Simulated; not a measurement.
## CaZn2P2: a fit and a missing row

CaZn2P2, P-3m1, a = 3.940 Å, c = 6.642 Å. The structure is a COD entry; whether it is the stable form wasn't checked. The program: LDA, PAW, 420 eV, Γ-centred 12×12×4 mesh on 5 atoms, Gaussian smearing 0.02 eV; no spin polarisation. Shape and atoms are relaxed at each volume; pressure is positive in compression.

```tsv
V (Å³/atom)	P (GPa)
15.718	13.41
16.254	9.22
16.790	5.65
17.326	2.60
17.862	-0.02
18.398	-2.26
18.933	?
19.648	-6.29
```

Task: Take V0 = 17.862 Å³/atom, count pressures from its P0 = -0.02 GPa, fit the third-order Birch–Murnaghan form to the other rows, and predict the missing pressure.

Result: With the Eulerian strain f = ½[(V0/V)^(2/3) − 1] and y = (P − P0)/[3f(1 + 2f)^(5/2)], the form is the line y = B0 + 1.5 B0 (B0′ − 4) f. Rows (f, y): 0.04449, 81.3; 0.03246, 81.1; 0.02106, 80.9; 0.01026, 80.9; -0.00976, 80.4; -0.03078, 79.6. Means f = 0.01129, y = 80.700; Σ(Δf)² = 0.003860, ΣΔfΔy = 0.08273; the slope is their ratio. y = 80.46 + 21.43 f GPa, so B0 = 80.5 GPa and B0′ = 4 + 2 × (21.43)/(3 × 80.46) = 4.18. At V = 18.933, f = -0.01904, y = 80.05 and P = -4.17 GPa. The run gave -4.17 GPa, the same to the digits shown.

Cost: 8 runs of about 6.9 core-minutes in all, on Arm Neoverse V1 (shared hosts).